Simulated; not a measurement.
Runs of the program on GdPd3. Symmetry: Pm-3m, No. 221, cubic system. Conventional cell: a = 4.080 Å, b = 4.080 Å, c = 4.080 Å, α = 90.00°, β = 90.00°, γ = 90.00°. Gd (site symmetry m-3m) is surrounded by 12 Pd at 2.88 Å. Around Pd (site symmetry 4/mmm) lie 4 Gd at 2.88 Å and 8 Pd at 2.88 Å.

```tsv
spin	fixed moment (μB)	pressure (GPa)	moment (μB)
collinear, ferromagnetic start	1.8	-1.2	1.80
collinear, ferromagnetic start	7.0	(b)	7.00
collinear, ferromagnetic start	5.2	(a)	5.20
collinear, program default start	0.0	-2.8	0.00
collinear, ferromagnetic start	10.5	9.0	10.50
collinear, ferromagnetic start	3.5	1.6	3.50
collinear, ferromagnetic start	14.0	22.9	14.00
collinear, ferromagnetic start	8.8	2.9	8.80
```

Alike in all rows: task single point; level PBEsol; potentials or basis built-in PAW; cell as given; k mesh 6 × 6 × 6; cutoff (eV) 420; smearing fermi-dirac 0.05 eV.

**Question.** Estimate the missing entries.

**Answer.** (a) 2.7; (b) -0.7.

Caveats: the total moment is fixed, so each spin has its own Fermi level; the PAW data sets come from PBE, with cores solved anew for the run's functional, which leaves a small shift of forces and pressure; the thresholds are loose for stress.

Timing: 8 timed runs behind this (PBEsol single point; inputs of 4 atoms) took 4.1 to 24 s of wall time each (median 7 s), on 2 threads of Intel Xeon Platinum 8488C (Sapphire Rapids). Launch command: `dft run input.yaml --threads 2 --pin off --max-ram 5632MiB --backend cpu --events-out ev --progress --plain --runs-dir out`. The hosts were shared with other jobs. The program was a development build.
